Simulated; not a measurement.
Ta under changes of volume

One of the cells (18.010 Å³/atom); the others are scaled copies at fixed shape and fractional positions:

```xyz
1
Lattice="-1.6513 1.6513 1.6513 1.6513 -1.6513 1.6513 1.6513 1.6513 -1.6513" Properties=species:S:1:pos:R:3 pbc="T T T"
Ta    0.0000    0.0000    0.0000
```

```yaml
Program: an electronic-structure code
Functional: r2SCAN
Potentials_or_basis: all-electron LAPW, scalar-relativistic
Cutoff: 262 eV (chosen from the basis error)
Basis_error_allowed: 0.001 eV/atom
k_mesh: 11 × 11 × 11
Occupations: fermi-dirac, width 0.05 eV
Spin: no spin polarisation
```

```csv
volume (Å³/atom),energy over the lowest point (meV/atom),pressure (GPa)
16.930,?,?
17.290,17.54,8.6
17.650,3.96,4.1
18.010,0.00,-0.1
18.371,4.69,-3.8
18.731,17.40,-7.3
19.091,37.50,-10.5
```

Problem. What does the run at 16.930 Å³/atom give?

Solution. Energy over the lowest point 41.95 meV/atom; pressure 13.8 GPa.

Worked out: A Birch-Murnaghan fit of order 3 (a polynomial in V^(-2/3)) to the other rows has its minimum at 17.99 Å³/atom with B0 = V·E''(V) = 195 GPa and B' = 3.3. It gives 41.44 meV/atom at 16.930 Å³/atom, against the run's 41.95, and -dE/dV = 13.1 GPa, against 13.8.

Energies are extrapolated to zero smearing.

The runs don't all hold the same shells in valence.

Cost: 7 timed runs behind this (r2SCAN single point) took 6.2 to 9.1 s of wall time each (median 7.4 s), on one thread of Intel Xeon Platinum 8488C (Sapphire Rapids). Launch command: `dft run input.yaml --threads 1 --pin off --max-ram 3072MiB --backend cpu --events-out ev --progress --plain --runs-dir out`. The hosts were shared with other jobs. The program was a development build.
